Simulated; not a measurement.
# K2AgSb: the cost of one run

Computed, not measured: unnamed code, DFT, r2SCAN, no spin polarisation, plane waves, PAW.

## (1) The cell

Symmetry: C222_1, No. 20, orthorhombic system. The conventional cell has a = 8.395 Å, b = 10.572 Å, c = 6.359 Å, α = 90.00°, β = 90.00°, γ = 90.00°. Around K (site symmetry 1) lie 4 Sb at 3.61 to 3.79 Å and 5 K at 3.63 to 4.12 Å and 4 Ag at 3.81 to 4.06 Å. Ag (site symmetry 2) is surrounded by 2 Sb at 2.72 Å. Sb (site symmetry 2) is surrounded by 2 Ag at 2.72 Å.

Structure file:

```
CELL_PARAMETERS angstrom
5.28596 4.19738 0.00000
5.28596 -4.19738 0.00000
0.00000 0.00000 -6.35936
ATOMIC_POSITIONS crystal
K 0.68220 0.97440 0.76000
K 0.31780 0.02560 0.26000
K 0.97440 0.68220 0.24000
K 0.02560 0.31780 0.74000
Ag 0.50230 0.50230 0.00000
Ag 0.49770 0.49770 0.50000
Sb 0.23700 0.76300 0.75000
Sb 0.76300 0.23700 0.25000
```

The first density is read from a saved solution for the starting cell.

## (2) The walk to rest

File input.yaml:

```yaml
crystal:
  lattice:
    - [5.285962, 4.197378, 0.0]
    - [5.285962, -4.197378, 0.0]
    - [0.0, 0.0, -6.359357]
  atoms:
    - { symbol: K, position: [0.6822, 0.9744, 0.76] }
    - { symbol: K, position: [0.3178, 0.0256, 0.26] }
    - { symbol: K, position: [0.9744, 0.6822, 0.24] }
    - { symbol: K, position: [0.0256, 0.3178, 0.74] }
    - { symbol: Ag, position: [0.5023, 0.5023, 0.0] }
    - { symbol: Ag, position: [0.4977, 0.4977, 0.5] }
    - { symbol: Sb, position: [0.237, 0.763, 0.75] }
    - { symbol: Sb, position: [0.763, 0.237, 0.25] }
  symmetry: { tolerance: 0.0003 }
kpoints:
  mp_grid: { grid: [4, 4, 4], shift: [0, 0, 0] }
magnetization:
  spin_polarized: false
scf:
  occupations: { method: gaussian, width: 0.0412 }
  lower_state_search: "off"
hamiltonian:
  pseudopotentials: { kind: paw }
  xc: r2scan
basis:
  ecutwfc: 500
  fft_grid_basis: typed
relax:
  max_steps: 60
output:
  forces: true
  stress: true
  eigenvalues: true
  bader: true
  populations: true
  elf: true
  write_potential: true
  volumetric_format: npy
  dos:
    e_range: [-12, 8]
    de: 0.05
    projected: { site_lists: { Ag: [Ag], K: [K], Sb: [Sb] } }
  write_density: true
checkpoint:
  read: saved_state
```

Run with:

```bash
> dft run input.yaml --threads 2 --pin off --max-ram 3584MiB --backend cpu --events-out ev --progress --plain --runs-dir out
```

**Question.** How long does this run take on 2 threads of Intel Xeon Platinum 8488C (Sapphire Rapids), shared host, and how much memory does it need?

About 3.4 min, with a peak of 1.3 GiB.
